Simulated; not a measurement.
input.yaml

```yaml
crystal:
  lattice:
    - [2.4650495082, 0.0, 0.0]
    - [-1.2325247541, 2.1347954957, 0.0]
    - [0.0, 0.0, 29.9494254249]
  atoms:
    - { symbol: C, position: [0.6666666667, 0.3333333333, 0.2504221665] }
    - { symbol: C, position: [0.3333333333, 0.6666666667, 0.250475924] }
    - { symbol: C, position: [0.3333333333, 0.6666666667, 0.3622290249] }
    - { symbol: C, position: [0.0, 0.0, 0.3622827824] }
    - { symbol: C, position: [0.0, 0.0, 0.4740358832] }
    - { symbol: C, position: [0.6666666667, 0.3333333333, 0.4740896407] }
    - { symbol: C, position: [0.6666666667, 0.3333333333, 0.5261774514] }
    - { symbol: C, position: [0.3333333333, 0.6666666667, 0.5434518587] }
    - { symbol: C, position: [0.3333333333, 0.6666666667, 0.5948861096] }
    - { symbol: C, position: [0.0, 0.0, 0.612160517] }
    - { symbol: C, position: [0.0, 0.0, 0.6635947679] }
    - { symbol: C, position: [0.6666666667, 0.3333333333, 0.6808691752] }
    - { symbol: C, position: [0.6666666667, 0.3333333333, 0.7323034262] }
    - { symbol: C, position: [0.3333333333, 0.6666666667, 0.7495778335] }
basis:
  ecutwfc: 420
kpoints:
  mp_grid: { grid: [12, 12, 1] }
hamiltonian:
  xc: pbe
  dispersion: d3bj
scf:
  occupations: { method: gaussian, width: 0.05 }
output:
  forces: true
  eigenvalues: true
  populations: true
  write_density: true
  write_potential: true
  elf: true
  volumetric_format: npy
relax:
  adjacent_minimum: "off"
  f_tol: 0.03
  max_steps: 70
efield:
  axis: 3
  dipole_correction: true
  ramp_width: 0.04
```

Command:
```bash
dft run input.yaml --threads 2 --pin off --max-ram 5120MiB --backend cpu --events-out ev --progress --plain --runs-dir out
```

Computed with DFT PBE+D3(BJ), scalar-relativistic, plane waves, PAW.

Part of what the program printed, abridged (iterations and final results):

```
SCF iter   1: F=—  HF=-3508.715470 eV  |F-HF|=—  |Δ(HF+E_count)|=         —  Δρ=2.17e-2  dr2=7.26e0  ethr=1.77e-3  p=-0.066 e·Å  D=-7.58e-2 V/Å  ΔV_dip=2.27 eV  dr2_dipole=3.17e0  V_vac-E_F(+/−)=6.47/4.19 eV  ⟨swp⟩=11.8  Hψ=5613  notcnv=0  defer=96
efield: sawtooth ramp at fractional position 0.9800 (placed from the atoms, in the widest stretch of the axis that holds none; the zero of the levels goes with the place), width 0.0400; the density the first Hamiltonian is built on has a dipole p = -0.066 e·Å; the dipole correction subtracts the counter field D = -7.58e-2 V/Å, which shifts the + side's vacuum level by +2.27 eV against the − side's; the planar-averaged density in the ramp window peaks in size at 1.1e-4 e/Å³
SCF iter   2: F=—  HF=-3511.683167 eV  |F-HF|=—  |Δ(HF+E_count)|=    2.97e0  Δρ=5.39e-2  dr2=1.62e2  ethr=1.77e-3  p=0.108 e·Å  D=1.24e-1 V/Å  ΔV_dip=-3.71 eV  dr2_dipole=1.70e2  V_vac-E_F(+/−)=4.52/8.22 eV  ⟨swp⟩=4.6  Hψ=1585  notcnv=0  defer=138  recentre
SCF iter   3: F=—  HF=-3508.619457 eV  |F-HF|=—  |Δ(HF+E_count)|=    3.06e0  Δρ=1.77e-2  dr2=1.70e0  ethr=1.77e-3  p=-0.064 e·Å  D=-7.39e-2 V/Å  ΔV_dip=2.21 eV  dr2_dipole=2.91e-3  V_vac-E_F(+/−)=6.32/4.10 eV  ⟨swp⟩=3.4  Hψ=1430  notcnv=0  defer=155
SCF iter   4: F=—  HF=-3508.559821 eV  |F-HF|=—  |Δ(HF+E_count)|=   5.96e-2  Δρ=1.55e-2  dr2=1.39e0  ethr=1.77e-3  p=-0.068 e·Å  D=-7.79e-2 V/Å  ΔV_dip=2.33 eV  dr2_dipole=3.29e-2  V_vac-E_F(+/−)=6.24/3.90 eV  ⟨swp⟩=2.5  Hψ=1035  notcnv=0  defer=135
SCF iter   5: F=—  HF=-3508.464223 eV  |F-HF|=—  |Δ(HF+E_count)|=   9.56e-2  Δρ=1.23e-2  dr2=9.92e-1  ethr=1.77e-3  p=-0.064 e·Å  D=-7.30e-2 V/Å  ΔV_dip=2.19 eV  dr2_dipole=1.43e-2  V_vac-E_F(+/−)=6.04/3.85 eV  ⟨swp⟩=1.9  Hψ=856  notcnv=0  defer=139
SCF iter   6: F=—  HF=-3508.380929 eV  |F-HF|=—  |Δ(HF+E_count)|=   8.33e-2  Δρ=6.37e-3  dr2=3.05e-1  ethr=1.77e-3  p=-0.041 e·Å  D=-4.75e-2 V/Å  ΔV_dip=1.42 eV  dr2_dipole=3.39e-2  V_vac-E_F(+/−)=5.64/4.22 eV  ⟨swp⟩=2.7  Hψ=1075  notcnv=0  defer=147
SCF iter   7: F=—  HF=-3508.373124 eV  |F-HF|=—  |Δ(HF+E_count)|=   7.81e-3  Δρ=4.87e-3  dr2=1.97e-1  ethr=5.45e-4  p=-0.028 e·Å  D=-3.21e-2 V/Å  ΔV_dip=0.96 eV  dr2_dipole=9.99e-2  V_vac-E_F(+/−)=5.43/4.47 eV  ⟨swp⟩=2.7  Hψ=1006  notcnv=0  defer=143
SCF iter   8: F=—  HF=-3508.381603 eV  |F-HF|=—  |Δ(HF+E_count)|=   8.48e-3  Δρ=3.90e-3  dr2=1.92e-1  ethr=3.51e-4  p=-0.009 e·Å  D=-1.03e-2 V/Å  ΔV_dip=0.31 eV  dr2_dipole=1.84e-1  V_vac-E_F(+/−)=5.33/5.02 eV  ⟨swp⟩=2.9  Hψ=1032  notcnv=0  defer=143
SCF iter   9: F=—  HF=-3508.373685 eV  |F-HF|=—  |Δ(HF+E_count)|=   7.92e-3  Δρ=3.10e-3  dr2=1.12e-1  ethr=3.43e-4  p=-0.013 e·Å  D=-1.54e-2 V/Å  ΔV_dip=0.46 eV  dr2_dipole=1.07e-1  V_vac-E_F(+/−)=5.29/4.83 eV  ⟨swp⟩=1.8  Hψ=806  notcnv=0  defer=143
SCF iter  10: F=—  HF=-3508.362088 eV  |F-HF|=—  |Δ(HF+E_count)|=   1.16e-2  Δρ=2.34e-3  dr2=9.22e-2  ethr=2.00e-4  p=-0.040 e·Å  D=-4.64e-2 V/Å  ΔV_dip=1.39 eV  dr2_dipole=4.92e-2  V_vac-E_F(+/−)=5.35/3.96 eV  ⟨swp⟩=3.6  Hψ=1293  notcnv=0  defer=143
SCF iter  11: F=—  HF=-3508.357086 eV  |F-HF|=—  |Δ(HF+E_count)|=   5.00e-3  Δρ=1.86e-3  dr2=3.43e-2  ethr=1.65e-4  p=-0.036 e·Å  D=-4.14e-2 V/Å  ΔV_dip=1.24 eV  dr2_dipole=7.39e-4  V_vac-E_F(+/−)=5.35/4.11 eV  ⟨swp⟩=1.6  Hψ=931  notcnv=0  defer=147
SCF iter  12: F=—  HF=-3508.355847 eV  |F-HF|=—  |Δ(HF+E_count)|=   1.24e-3  Δρ=1.94e-3  dr2=6.31e-2  ethr=6.13e-5  p=-0.030 e·Å  D=-3.47e-2 V/Å  ΔV_dip=1.04 eV  dr2_dipole=7.37e-2  V_vac-E_F(+/−)=5.40/4.36 eV  ⟨swp⟩=2.3  Hψ=899  notcnv=0  defer=150  recentre
SCF iter  13: F=—  HF=-3508.357296 eV  |F-HF|=—  |Δ(HF+E_count)|=   1.45e-3  Δρ=1.31e-3  dr2=2.75e-2  ethr=6.13e-5  p=-0.045 e·Å  D=-5.12e-2 V/Å  ΔV_dip=1.53 eV  dr2_dipole=1.70e-2  V_vac-E_F(+/−)=5.48/3.95 eV  ⟨swp⟩=2.5  Hψ=1023  notcnv=0  defer=147
SCF iter  14: F=—  HF=-3508.354032 eV  |F-HF|=—  |Δ(HF+E_count)|=   3.26e-3  Δρ=7.48e-4  dr2=2.11e-2  ethr=4.92e-5  p=-0.041 e·Å  D=-4.75e-2 V/Å  ΔV_dip=1.42 eV  dr2_dipole=1.78e-2  V_vac-E_F(+/−)=5.60/4.17 eV  ⟨swp⟩=2.2  Hψ=835  notcnv=0  defer=146
SCF iter  15: F=—  HF=-3508.353451 eV  |F-HF|=—  |Δ(HF+E_count)|=   5.81e-4  Δρ=4.25e-4  dr2=6.48e-3  ethr=3.76e-5  p=-0.041 e·Å  D=-4.73e-2 V/Å  ΔV_dip=1.42 eV  dr2_dipole=5.23e-3  V_vac-E_F(+/−)=5.66/4.24 eV  ⟨swp⟩=1.4  Hψ=719  notcnv=0  defer=147
SCF iter  16: F=—  HF=-3508.354059 eV  |F-HF|=—  |Δ(HF+E_count)|=   6.09e-4  Δρ=1.04e-3  dr2=2.72e-2  ethr=1.16e-5  p=-0.041 e·Å  D=-4.66e-2 V/Å  ΔV_dip=1.39 eV  dr2_dipole=2.99e-2  V_vac-E_F(+/−)=5.71/4.32 eV  ⟨swp⟩=1.6  Hψ=910  notcnv=0  defer=148  recentre
SCF iter  17: F=—  HF=-3508.354930 eV  |F-HF|=—  |Δ(HF+E_count)|=   8.71e-4  Δρ=7.16e-4  dr2=1.37e-2  ethr=1.16e-5  p=-0.047 e·Å  D=-5.42e-2 V/Å  ΔV_dip=1.62 eV  dr2_dipole=1.45e-2  V_vac-E_F(+/−)=5.72/4.10 eV  ⟨swp⟩=2.3  Hψ=888  notcnv=0  defer=148
SCF iter  18: F=—  HF=-3508.354058 eV  |F-HF|=—  |Δ(HF+E_count)|=   8.72e-4  Δρ=5.92e-4  dr2=1.09e-2  ethr=1.16e-5  p=-0.045 e·Å  D=-5.22e-2 V/Å  ΔV_dip=1.56 eV  dr2_dipole=1.18e-2  V_vac-E_F(+/−)=5.74/4.18 eV  ⟨swp⟩=1.2  Hψ=852  notcnv=0  defer=149
SCF iter  19: F=—  HF=-3508.353616 eV  |F-HF|=—  |Δ(HF+E_count)|=   4.42e-4  Δρ=3.93e-4  dr2=6.42e-3  ethr=1.16e-5  p=-0.044 e·Å  D=-5.09e-2 V/Å  ΔV_dip=1.53 eV  dr2_dipole=6.99e-3  V_vac-E_F(+/−)=5.75/4.22 eV  ⟨swp⟩=1.0  Hψ=662  notcnv=0  defer=149
SCF iter  20: F=—  HF=-3508.353473 eV  |F-HF|=—  |Δ(HF+E_count)|=   1.43e-4  Δρ=2.10e-4  dr2=1.75e-3  ethr=1.15e-5  p=-0.044 e·Å  D=-5.02e-2 V/Å  ΔV_dip=1.50 eV  dr2_dipole=1.86e-3  V_vac-E_F(+/−)=5.75/4.24 eV  ⟨swp⟩=1.1  Hψ=653  notcnv=0  defer=149
SCF iter  21: F=—  HF=-3508.354325 eV  |F-HF|=—  |Δ(HF+E_count)|=   8.52e-4  Δρ=1.14e-3  dr2=4.83e-2  ethr=3.12e-6  p=-0.041 e·Å  D=-4.72e-2 V/Å  ΔV_dip=1.41 eV  dr2_dipole=5.32e-2  V_vac-E_F(+/−)=5.75/4.34 eV  ⟨swp⟩=2.1  Hψ=787  notcnv=0  defer=149  recentre
SCF iter  22: F=—  HF=-3508.355338 eV  |F-HF|=—  |Δ(HF+E_count)|=   1.01e-3  Δρ=1.38e-3  dr2=7.70e-2  ethr=3.12e-6  p=-0.040 e·Å  D=-4.57e-2 V/Å  ΔV_dip=1.37 eV  dr2_dipole=8.35e-2  V_vac-E_F(+/−)=5.75/4.38 eV  ⟨swp⟩=1.5  Hψ=774  notcnv=0  defer=143
SCF iter  23: F=—  HF=-3508.353546 eV  |F-HF|=—  |Δ(HF+E_count)|=   1.79e-3  Δρ=3.40e-4  dr2=4.14e-3  ethr=3.12e-6  p=-0.044 e·Å  D=-5.06e-2 V/Å  ΔV_dip=1.52 eV  dr2_dipole=4.51e-3  V_vac-E_F(+/−)=5.75/4.23 eV  ⟨swp⟩=1.8  Hψ=915  notcnv=0  defer=144
SCF iter  24: F=—  HF=-3508.353568 eV  |F-HF|=—  |Δ(HF+E_count)|=   2.30e-5  Δρ=5.43e-4  dr2=9.30e-3  ethr=3.12e-6  p=-0.042 e·Å  D=-4.86e-2 V/Å  ΔV_dip=1.45 eV  dr2_dipole=1.04e-2  V_vac-E_F(+/−)=5.74/4.29 eV  ⟨swp⟩=1.5  Hψ=750  notcnv=0  defer=144  recentre
SCF iter  25: F=—  HF=-3508.353464 eV  |F-HF|=—  |Δ(HF+E_count)|=   1.04e-4  Δρ=2.70e-4  dr2=2.19e-3  ethr=3.12e-6  p=-0.043 e·Å  D=-4.93e-2 V/Å  ΔV_dip=1.48 eV  dr2_dipole=2.39e-3  V_vac-E_F(+/−)=5.75/4.27 eV  ⟨swp⟩=1.0  Hψ=666  notcnv=0  defer=144
   ...
SCF iter  20: F=—  HF=-3515.050753 eV  |F-HF|=—  |Δ(HF+E_count)|=   1.12e-7  Δρ=5.79e-6  dr2=6.95e-7  ethr=8.49e-9  p=0.001 e·Å  D=6.50e-4 V/Å  ΔV_dip=-0.02 eV  dr2_dipole=1.56e-6  V_vac-E_F(+/−)=4.28/4.30 eV  ⟨swp⟩=1.0  Hψ=655  notcnv=0  defer=143
SCF iter  21: F=—  HF=-3515.050753 eV  |F-HF|=—  |Δ(HF+E_count)|=   1.37e-8  Δρ=3.34e-6  dr2=2.21e-7  ethr=1.24e-9  p=0.001 e·Å  D=6.43e-4 V/Å  ΔV_dip=-0.02 eV  dr2_dipole=4.98e-7  V_vac-E_F(+/−)=4.28/4.30 eV  ⟨swp⟩=1.1  Hψ=659  notcnv=0  defer=143
SCF iter  22: F=-3515.050753 eV  HF=-3515.050753 eV  |F-HF|=5.61e-8  |Δ(HF+E_count)|=   5.84e-9  Δρ=1.16e-6  dr2=1.82e-8  ethr=1.79e-10  p=0.001 e·Å  D=6.36e-4 V/Å  ΔV_dip=-0.02 eV  dr2_dipole=3.91e-8  V_vac-E_F(+/−)=4.28/4.30 eV  ⟨swp⟩=18.6  Hψ=6317  notcnv=0
WARN: efield: at this solve's end the planar-averaged density reaches 5.41e-5 e/Å³ inside the ramp window [0.9634, 0.0702] (bound 1e-5 e/Å³); the window's nearer edge stands 3.17 Å from this solve's nearest atom along the axis. Its work functions, free energy, forces, stress, dipole, levels and responses can be off, and this figure does not tell by how much. A short vacuum, a low `basis.ecutwfc` or `basis.ecutrho_ratio` and negative occupations (`scf.occupations.method`) can put density there. See the manual's quickstart, § The vacuum guard
SCF 30 converged in 22 iterations: F = -3515.050753 eV  dr2 = 1.82e-8
relax step  30: F+E_penalty+E_count = -3515.05075250 eV  Δ(F+E_penalty+E_count) = +1.066e-2 eV  max|allowed force component| = 6.632e-2 eV/Å  Δτ_max = 0.1730 Å  (22 SCF iters, rejected (line search))
SCF iter   1: F=—  HF=-3515.208147 eV  |F-HF|=—  |Δ(HF+E_count)|=         —  Δρ=1.96e-2  dr2=5.09e-1  ethr=8.93e-4  p=0.000 e·Å  D=5.71e-4 V/Å  ΔV_dip=-0.02 eV  dr2_dipole=1.65e-3  V_vac-E_F(+/−)=4.27/4.28 eV  ⟨swp⟩=1.0  Hψ=3172  notcnv=0  defer=121
efield: sawtooth ramp at fractional position 0.9968 (handed on by an earlier solve), width 0.0400; the density the first Hamiltonian is built on has a dipole p = 0.000 e·Å; the dipole correction subtracts the counter field D = 5.71e-4 V/Å, which shifts the + side's vacuum level by -0.02 eV against the − side's; the planar-averaged density in the ramp window peaks in size at 5.7e-5 e/Å³
SCF iter   2: F=—  HF=-3515.468280 eV  |F-HF|=—  |Δ(HF+E_count)|=   2.60e-1  Δρ=1.39e-2  dr2=1.62e0  ethr=8.93e-4  p=0.009 e·Å  D=1.02e-2 V/Å  ΔV_dip=-0.30 eV  dr2_dipole=1.67e-2  V_vac-E_F(+/−)=3.52/3.83 eV  ⟨swp⟩=4.2  Hψ=1860  notcnv=0  defer=137  recentre
SCF iter   3: F=—  HF=-3515.075522 eV  |F-HF|=—  |Δ(HF+E_count)|=   3.93e-1  Δρ=6.13e-3  dr2=6.33e-2  ethr=8.93e-4  p=-0.012 e·Å  D=-1.37e-2 V/Å  ΔV_dip=0.41 eV  dr2_dipole=7.82e-2  V_vac-E_F(+/−)=4.50/4.09 eV  ⟨swp⟩=3.4  Hψ=1638  notcnv=0  defer=136
SCF iter   4: F=—  HF=-3515.078860 eV  |F-HF|=—  |Δ(HF+E_count)|=   3.34e-3  Δρ=3.61e-3  dr2=1.25e-1  ethr=1.13e-4  p=0.029 e·Å  D=3.35e-2 V/Å  ΔV_dip=-1.00 eV  dr2_dipole=2.65e-1  V_vac-E_F(+/−)=3.79/4.79 eV  ⟨swp⟩=2.5  Hψ=1041  notcnv=0  defer=144  recentre
SCF iter   5: F=—  HF=-3515.062726 eV  |F-HF|=—  |Δ(HF+E_count)|=   1.61e-2  Δρ=1.04e-3  dr2=3.82e-3  ethr=1.13e-4  p=0.002 e·Å  D=1.93e-3 V/Å  ΔV_dip=-0.06 eV  dr2_dipole=4.95e-4  V_vac-E_F(+/−)=4.25/4.31 eV  ⟨swp⟩=2.4  Hψ=839  notcnv=0  defer=140
SCF iter   6: F=—  HF=-3515.062238 eV  |F-HF|=—  |Δ(HF+E_count)|=   4.87e-4  Δρ=4.02e-4  dr2=6.96e-4  ethr=6.82e-6  p=0.001 e·Å  D=1.10e-3 V/Å  ΔV_dip=-0.03 eV  dr2_dipole=1.08e-3  V_vac-E_F(+/−)=4.26/4.29 eV  ⟨swp⟩=2.5  Hψ=1189  notcnv=0  defer=139
SCF iter   7: F=—  HF=-3515.062337 eV  |F-HF|=—  |Δ(HF+E_count)|=   9.85e-5  Δρ=4.11e-4  dr2=3.17e-3  ethr=1.24e-6  p=-0.001 e·Å  D=-8.84e-4 V/Å  ΔV_dip=0.03 eV  dr2_dipole=7.01e-3  V_vac-E_F(+/−)=4.29/4.26 eV  ⟨swp⟩=2.2  Hψ=1100  notcnv=0  defer=139  recentre
SCF iter   8: F=—  HF=-3515.062809 eV  |F-HF|=—  |Δ(HF+E_count)|=   4.72e-4  Δρ=7.71e-4  dr2=1.34e-2  ethr=1.24e-6  p=0.003 e·Å  D=3.18e-3 V/Å  ΔV_dip=-0.10 eV  dr2_dipole=3.11e-2  V_vac-E_F(+/−)=4.23/4.32 eV  ⟨swp⟩=1.7  Hψ=699  notcnv=0  defer=139
SCF iter   9: F=—  HF=-3515.062305 eV  |F-HF|=—  |Δ(HF+E_count)|=   5.04e-4  Δρ=2.78e-4  dr2=1.58e-3  ethr=1.24e-6  p=-0.001 e·Å  D=-8.05e-4 V/Å  ΔV_dip=0.02 eV  dr2_dipole=3.61e-3  V_vac-E_F(+/−)=4.29/4.26 eV  ⟨swp⟩=1.6  Hψ=686  notcnv=0  defer=139
SCF iter  10: F=—  HF=-3515.062266 eV  |F-HF|=—  |Δ(HF+E_count)|=   3.90e-5  Δρ=1.22e-4  dr2=3.32e-4  ethr=1.24e-6  p=0.000 e·Å  D=3.65e-4 V/Å  ΔV_dip=-0.01 eV  dr2_dipole=7.60e-4  V_vac-E_F(+/−)=4.27/4.28 eV  ⟨swp⟩=1.0  Hψ=659  notcnv=0  defer=139
SCF iter  11: F=—  HF=-3515.062262 eV  |F-HF|=—  |Δ(HF+E_count)|=   4.06e-6  Δρ=4.97e-5  dr2=5.52e-5  ethr=5.92e-7  p=0.000 e·Å  D=1.36e-4 V/Å  ΔV_dip= 0.00 eV  dr2_dipole=1.28e-4  V_vac-E_F(+/−)=4.27/4.28 eV  ⟨swp⟩=1.0  Hψ=659  notcnv=0  defer=139
SCF iter  12: F=—  HF=-3515.062305 eV  |F-HF|=—  |Δ(HF+E_count)|=   4.29e-5  Δρ=1.54e-5  dr2=1.36e-6  ethr=9.85e-8  p= 0.000 e·Å  D=-1.46e-5 V/Å  ΔV_dip=0.00 eV  dr2_dipole=2.57e-6  V_vac-E_F(+/−)=4.27/4.27 eV  ⟨swp⟩=1.1  Hψ=706  notcnv=0  defer=139
SCF iter  13: F=-3515.062305 eV  HF=-3515.062305 eV  |F-HF|=5.57e-9  |Δ(HF+E_count)|=   1.09e-8  Δρ=3.93e-6  dr2=1.96e-8  ethr=1.79e-10  p= 0.000 e·Å  D=-3.53e-5 V/Å  ΔV_dip=0.00 eV  dr2_dipole=5.04e-11  V_vac-E_F(+/−)=4.28/4.27 eV  ⟨swp⟩=18.3  Hψ=6468  notcnv=0
SCF iter  14: F=-3515.062305 eV  HF=-3515.062305 eV  |F-HF|=1.66e-9  |Δ(HF+E_count)|=   3.21e-9  Δρ=1.05e-6  dr2=2.02e-9  ethr=3.51e-11  p= 0.000 e·Å  D=-3.43e-5 V/Å  ΔV_dip=0.00 eV  dr2_dipole=8.39e-10  V_vac-E_F(+/−)=4.28/4.27 eV  ⟨swp⟩=6.3  Hψ=4444  notcnv=0
SCF iter  15: F=-3515.062305 eV  HF=-3515.062305 eV  |F-HF|=1.11e-8  |Δ(HF+E_count)|=  4.74e-10  Δρ=4.11e-7  dr2=3.51e-9  ethr=3.61e-12  p= 0.000 e·Å  D=-3.27e-5 V/Å  ΔV_dip=0.00 eV  dr2_dipole=7.76e-9  V_vac-E_F(+/−)=4.28/4.27 eV  ⟨swp⟩=5.1  Hψ=4050  notcnv=0
WARN: efield: at this solve's end the planar-averaged density reaches 4.86e-5 e/Å³ inside the ramp window [0.9634, 0.0702] (bound 1e-5 e/Å³); the window's nearer edge stands 3.20 Å from this solve's nearest atom along the axis. Its work functions, free energy, forces, stress, dipole, levels and responses can be off, and this figure does not tell by how much. A short vacuum, a low `basis.ecutwfc` or `basis.ecutrho_ratio` and negative occupations (`scf.occupations.method`) can put density there. See the manual's quickstart, § The vacuum guard
SCF 31 converged in 15 iterations: F = -3515.062305 eV  dr2 = 3.51e-9
relax step  31: F+E_penalty+E_count = -3515.06230491 eV  Δ(F+E_penalty+E_count) = -8.927e-4 eV  max|allowed force component| = 2.598e-3 eV/Å  Δτ_max = 0.0548 Å  (15 SCF iters, accepted)
SCF converged after 15 iterations
Free energy (F): -3515.062305 eV
Harris-Foulkes:  -3515.062305 eV  (|F-HF|=1.11e-8)
Internal energy: -3515.061521 eV  (E = F + TS)
E sigma→0 (E₀):  -3515.061913 eV
Entropy (-TS):   -0.000784 eV (-0.056 meV/atom)
Fermi energy:    4.563179 eV
Dipole field:    D = -0.000166 V/Å  (p = -0.000145 e·Å, saw-weighted, corrected)
Work function:   Φ+ = 4.2772 eV   Φ− = 4.2726 eV
Levels:          The Fermi level and band energies are counted from a zero that moves with the ramp; work functions are not
Vacuum region:   at the solve's end the planar-averaged density reaches 4.86e-5 e/Å³ inside the ramp window [0.9634, 0.0702] (bound 1e-5 e/Å³)
--- Per-component energies (eV) ---
  E_band       = -256.287751
  E_kinetic    = 1273.000387
  E_local      = -15258.008231  (includes V_loc(G=0)·N_el)
  E_nonlocal   = 382.251054
  E_hartree    = 7136.987863
  E_xc         = -672.160781
  E_vxc        = -832.248441  (∫ρ·V_xc dr)
  E_paw        = -1390.823936  (= ΣΔE_a)
  E_vpaw       = -95.258781  (= ΣTr[D̂ρ^β])
  E_aug_tail   = 0.000102  (compensation charges beyond the density's cutoff)
  E_efield     = 0.000000  (sawtooth field / dipole correction)
  E_vefield    = 0.000828  (∫n·V_field dr)
  E_ewald      = 5015.728931
  E_disp       = -2.036910  (pairwise vdW)
  E_smearing   = -0.000784  (= −TS)
--- Forces (eV/Å), atoms counted from 1 ---
  atom   1  C      0.00000000     0.00000000     0.00216744
  atom   2  C      0.00000000     0.00000000     0.00021491
  atom   3  C      0.00000000     0.00000000     0.00242056
  atom   4  C      0.00000000     0.00000000    -0.00142649
  atom   5  C      0.00000000     0.00000000     0.00021444
  atom   6  C      0.00000000     0.00000000    -0.00259676
  atom   7  C      0.00000000     0.00000000     0.00157288
  atom   8  C      0.00000000     0.00000000    -0.00233398
  atom   9  C      0.00000000     0.00000000     0.00212990
  atom  10  C      0.00000000     0.00000000    -0.00188312
  atom  11  C      0.00000000     0.00000000    -0.00043645
  atom  12  C      0.00000000     0.00000000    -0.00110151
  atom  13  C      0.00000000     0.00000000    -0.00131037
  atom  14  C      0.00000000     0.00000000     0.00237950
--- Band table (eV; the first three rows and the last of 19) ---
  k-point 0: bands = ["-15.0910", "-15.0584", "-15.0122", "-14.9571", "-14.9010", "-14.8525", "-14.8179", "-3.8962", "-3.7064", "-3.4236", "-3.0727", "-2.6981", "-2.3561", "-2.1031", "1.5288", "1.5288", "1.5298", "1.5298", "1.5321", "1.5321", "1.5353", "1.5353", "1.5392", "1.5392", "1.5425", "1.5425", "1.5446", "1.5446", "7.9576", "8.4195", "9.0733", "9.9205", "10.3393", "11.7279", "11.9788", "12.8917", "12.8917", "12.8971", "12.8971", "12.9048", "12.9048", "12.9132"]
  k-point 1: bands = ["-14.9256", "-14.8933", "-14.8476", "-14.7931", "-14.7375", "-14.6895", "-14.6553", "-3.6953", "-3.5065", "-3.2253", "-2.8766", "-2.5045", "-2.1651", "-1.9140", "0.8692", "0.8724", "0.8771", "0.8830", "0.8895", "0.8953", "0.8992", "1.1848", "1.1873", "1.1910", "1.1959", "1.2013", "1.2064", "1.2100", "8.1800", "8.6365", "9.2734", "10.1166", "10.5398", "11.9205", "12.1488", "12.9361", "12.9493", "12.9647", "12.9911", "13.0066", "13.0143", "13.0195"]
  k-point 2: bands = ["-14.4312", "-14.3998", "-14.3555", "-14.3026", "-14.2487", "-14.2023", "-14.1691", "-3.0966", "-2.9112", "-2.6354", "-2.2936", "-1.9294", "-1.5979", "-1.3533", "-0.7855", "-0.7786", "-0.7690", "-0.7574", "-0.7452", "-0.7347", "-0.7271", "0.3846", "0.3885", "0.3942", "0.4012", "0.4088", "0.4157", "0.4205", "8.8462", "9.2865", "9.8744", "10.7024", "11.1363", "12.4597", "12.5845", "12.8311", "12.8737", "12.9228", "12.9473", "12.9761", "13.0133", "13.0761"]
  k-point 18: bands = ["-8.0776", "-8.0773", "-8.0771", "-8.0762", "-8.0759", "-8.0752", "-8.0289", "-8.0285", "-7.9858", "-7.9844", "-7.9842", "-7.9832", "-7.9830", "-7.9829", "-5.9972", "-5.9967", "-5.9959", "-5.9959", "-5.9959", "-5.9956", "-5.9955", "4.2178", "4.2183", "4.2190", "4.2277", "4.2351", "4.2409", "4.5632", "4.5632", "4.8795", "4.8827", "4.8846", "4.8899", "4.8920", "4.8949", "15.0415", "15.0448", "15.0448", "15.1438", "15.1599", "15.1606", "15.2186"]
--- Relaxed structure (31 steps of the walk, 30 accepted, 0 SCFs on fresh bases) ---
  F+E_penalty+E_count = -3515.06230491 eV   max|allowed force component| = 2.598e-3 eV/Å
  atoms:
    - { symbol: C, position: [0.66666666, 0.33333333, 0.18249898] }
    - { symbol: C, position: [0.33333333, 0.66666666, 0.18252625] }
    - { symbol: C, position: [0.33333333, 0.66666666, 0.29530199] }
    - { symbol: C, position: [0.0, 0.0, 0.29535758] }
    - { symbol: C, position: [0.0, 0.0, 0.40774865] }
    - { symbol: C, position: [0.66666666, 0.33333333, 0.40780471] }
    - { symbol: C, position: [0.66666666, 0.33333333, 0.51989188] }
    - { symbol: C, position: [0.33333333, 0.66666666, 0.51994972] }
    - { symbol: C, position: [0.33333333, 0.66666666, 0.63196061] }
    - { symbol: C, position: [0.0, 0.0, 0.63201851] }
    - { symbol: C, position: [0.0, 0.0, 0.74411850] }
    - { symbol: C, position: [0.66666666, 0.33333333, 0.74417200] }
    - { symbol: C, position: [0.66666666, 0.33333333, 0.85659245] }
    - { symbol: C, position: [0.33333333, 0.66666666, 0.85661466] }
--- Löwdin populations: 14 sites ---
  site symbol q [e]
     0      C      3.9625
     1      C      3.9595
     2      C      3.9657
     3      C      3.9654
     4      C      3.9655
     5      C      3.9654
     6      C      3.9655
     7      C      3.9655
     8      C      3.9655
     9      C      3.9655
    10      C      3.9655
    11      C      3.9658
    12      C      3.9595
    13      C      3.9627
  spilling = 0.008934 (of n_electrons = 56.000000)
```

The relaxation met its thresholds.

The run took 2.8 min on 2 threads of Intel(R) Xeon(R) 6975P-C (Granite Rapids), on a shared host, peak memory 0.52 GiB.